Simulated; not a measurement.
Magnetic and orbital states of FeAs2

FeAs2 is taken in the coordinates of a database entry, unrelaxed (space group Pnnm), 6 atoms in the cell. Forces or pressure are large there, so the entry is far from the computed equilibrium and may be faulty or of a sample under other conditions, or the chosen U doesn't suit it. Source: COD entry 9012550; it may be a high-temperature, high-pressure or metastable form.

```yaml
crystal:
  lattice:
    - [5.30120, 0.00000, 0.00000]
    - [0.00000, 5.98580, 0.00000]
    - [0.00000, 0.00000, 2.88220]
  atoms:
    - { symbol: Fe, position: [0.00000, 0.00000, 0.00000] }
    - { symbol: Fe, position: [0.50000, 0.50000, 0.50000] }
    - { symbol: As, position: [0.17630, 0.36240, 0.00000] }
    - { symbol: As, position: [0.82370, 0.63760, 0.00000] }
    - { symbol: As, position: [0.67630, 0.13760, 0.50000] }
    - { symbol: As, position: [0.32370, 0.86240, 0.50000] }
```

Site labels below count the atoms in this order, from 1.

Level of theory: DFT, PBE+U, PAW, plane waves, scalar-relativistic.

```
Hubbard term (Dudarev form) : U − J = 6.9 eV on Fe d, on Löwdin-orthonormalised all-electron atomic orbitals
Plane-wave cutoff           : 420 eV
k-point mesh                : 4×4×8 (Γ-centred)
Occupations                 : Fermi–Dirac smearing, 0.05 eV
```

Site moments are integrals over atomic spheres and don't add up to the total.

A static U favours moments and orbital order; the result depends on U and need not be the measured state.

The mesh is too coarse to rank close states of a metal with certainty: differences of some tens of meV/atom may change, at times in sign.

Launched as:
```sh
dft run input.yaml --threads 2 --pin off --max-ram 5120MiB --backend cpu --events-out ev --progress --plain --runs-dir out
```

Machine: 2 threads of Arm Neoverse V2, on a shared host.

A plain SCF has the search for lower states switched off and ends at the first converged state. Default search: extra SCF cycles where an unstable direction or a doubtful shell filling shows. The standard search may also try other magnetic orders and fillings, and need not reach the lowest state. With a search on, the program may also reshape the start on open shells. Ends within 0.2 meV/atom and 0.1 μB count as one state.

```csv
start,iterations,wall time (s),final moments of Fe1 Fe2 As3 As4 As5 As6 (μB),total (μB),gap (eV),pressure (GPa),F − F(lowest) (meV/atom)
"parallel moments, plain SCF [Fe1 4.00, Fe2 4.00 μB]",43,65,2.67 2.67 -0.07 -0.07 -0.07 -0.07,5.15,none,26.6,7.4
"opposed moments +-, plain SCF [Fe1 4.00, Fe2 -4.00 μB]",48,70,2.54 -2.54 0.01 0.01 -0.01 -0.01,0.00,none,24.0,3.5
no spin polarisation,14,10,0.00 0.00 0.00 0.00 0.00 0.00,0.00,1.03,3.9,356
"spin on, no moments given (the program may seed its own), plain SCF",39,56,2.67 2.67 -0.07 -0.07 -0.07 -0.07,5.15,none,26.6,7.4
"parallel moments, default search for lower states [Fe1 4.00, Fe2 4.00 μB]",65,310,2.67 2.67 -0.07 -0.07 -0.07 -0.07,5.18,none,27.3,3.4
"opposed moments +-, default search for lower states [Fe1 4.00, Fe2 -4.00 μB]",78,170,2.40 -2.40 0.02 0.02 -0.02 -0.02,0.00,none,23.1,3.5
"whole orbital fillings typed, random choice 1 of orbitals (Fe1 5 up 2 down, Fe2 5 up 1 down), symmetry off, plain SCF [spin density started apart from these, at Fe1 4.00, Fe2 4.00 μB]",29,100,2.24 2.56 -0.12 -0.12 -0.13 -0.13,4.15,none,24.9,39.8
"parallel moments scaled by 0.2, plain SCF [Fe1 0.80, Fe2 0.80 μB]",28,44,1.35 1.35 -0.14 -0.14 -0.14 -0.14,1.85,none,12.2,119
"the moments in brackets, symmetry off, plain SCF [Fe1 4.00, Fe2 4.00 μB]",52,200,2.67 2.67 -0.07 -0.07 -0.07 -0.07,5.15,none,26.6,7.4
"the moments in brackets, standard search for lower states [Fe1 4.00, Fe2 4.00 μB]",65,310,2.67 2.67 -0.07 -0.07 -0.07 -0.07,5.18,none,27.3,3.4
"whole orbital fillings typed, random choice 2 of orbitals (Fe1 5 up 1 down, Fe2 5 up 2 down), symmetry off, plain SCF [spin density started apart from these, at Fe1 4.00, Fe2 4.00 μB]",59,450,2.54 2.24 -0.15 -0.15 -0.13 -0.13,3.97,none,23.5,0.0
"usual moments times 0.5, signs +-, plain SCF [Fe1 2.00, Fe2 -2.00 μB]",34,54,2.54 -2.54 0.01 0.01 -0.01 -0.01,0.00,none,24.0,3.5
"a moment on one site alone, plain SCF [Fe1 4.00 μB]",67,180,2.31 -1.75 0.03 0.03 -0.01 -0.01,0.67,none,17.9,39.0
```

The 13 converged runs end in 9 distinct states. The lowest is ferromagnetic with opposed moments on main-group atoms, site moments Fe1 2.54, Fe2 2.24, As3 -0.15, As4 -0.15, As5 -0.13, As6 -0.13 μB, total 3.97 μB per cell, no gap on the k-mesh; it was reached by the start “whole orbital fillings typed, random choice 2 of orbitals (Fe1 5 up 1 down, Fe2 5 up 2 down), symmetry off, plain SCF [spin density started apart from these, at Fe1 4.00, Fe2 4.00 μB]”. Switching spin polarisation off costs 356 meV/atom. The best antiferromagnetic state lies 3.5 meV/atom above the best ferromagnetic one. The same kind of order also converges up to 119 meV/atom too high (ferromagnetic with opposed moments on main-group atoms, site moments Fe1 1.35, Fe2 1.35, As3 -0.14, As4 -0.14, As5 -0.14, As6 -0.14 μB, total 1.85 μB per cell, no gap on the k-mesh), so convergence alone doesn't show that a state is the lowest. The typed fillings weren't kept. The lowest state has less symmetry than the crystal, so which of the equivalent atoms carry which values depends on the start. The lowest state breaks the symmetry that the plain starts keep. A lower state, such as a non-collinear one or one in a larger cell, can't be excluded. States within about 5 meV/atom are too close for this mesh, smearing and search to settle their order. The order of the states may change once the cell relaxes.
